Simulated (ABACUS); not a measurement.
Runs of ABACUS 3.10.1 on TiRu. It takes space group Pm-3m (No. 221, cubic). Conventional cell: a = 3.067 Å, b = 3.067 Å, c = 3.067 Å, α = 90.00°, β = 90.00°, γ = 90.00°. Ru (site symmetry m-3m) is surrounded by 8 Ti at 2.66 Å. Ti (site symmetry m-3m) has 8 Ru at 2.66 Å as nearest neighbours. 

```tsv
task	potentials or basis	cell	gap on the mesh (eV)	pressure (GPa)	V0 of scaled cells (Å³/atom)	B0 (GPa)
single point	PseudoDojo NC SR 0.4.1 PBE standard, DZP LCAO (the cutoffs set its grid)	atoms moved at random, drawn with an rms of 0.05 Å	none	4.8	-	-
single point	PseudoDojo NC SR 0.4.1 PBE standard, TZDP LCAO (the cutoffs set its grid)	as given	none	(a)	-	-
equation of state	PseudoDojo NC SR 0.4.1 PBE standard, DZP LCAO (the cutoffs set its grid)	as given	-	-	14.70	215
single point	PseudoDojo NC SR 0.4.1 PBE standard, DZP LCAO (the cutoffs set its grid)	as given	none	(b)	-	-
equation of state	PseudoDojo NC SR 0.4.1 PBE standard, TZDP LCAO (the cutoffs set its grid)	as given	-	-	14.65	216
```

Alike in all rows: level PBE; no spin polarisation; k mesh 9 × 9 × 9; cutoff (eV) 1361; smearing fermi-dirac 0.05 eV.

Problem. Estimate the missing entries.

Solution. (a) 3.5; (b) 4.3.

Caveats: the atomic orbitals were generated for these runs and aren't a published set; the basis of atomic orbitals isn't converged, which shifts pressures, moduli and gaps.

A k mesh can miss the band edges, and the runs leave out spin-orbit coupling on Ru.

A gap of «none» marks a metal or a gap under the smearing width.

Wall-clock times with 2 atoms in the input: PBE single point (3 runs), 6.7 to 17 s each; PBE equation of state (2 runs), 47 to 70 s each. They ran on 4 MPI ranks of AMD EPYC 7B13 (Zen 3). Launch command: `OMP_NUM_THREADS=1 mpirun -np 4 abacus > log`. This isn't a like-for-like benchmark. The hosts were shared with other jobs.
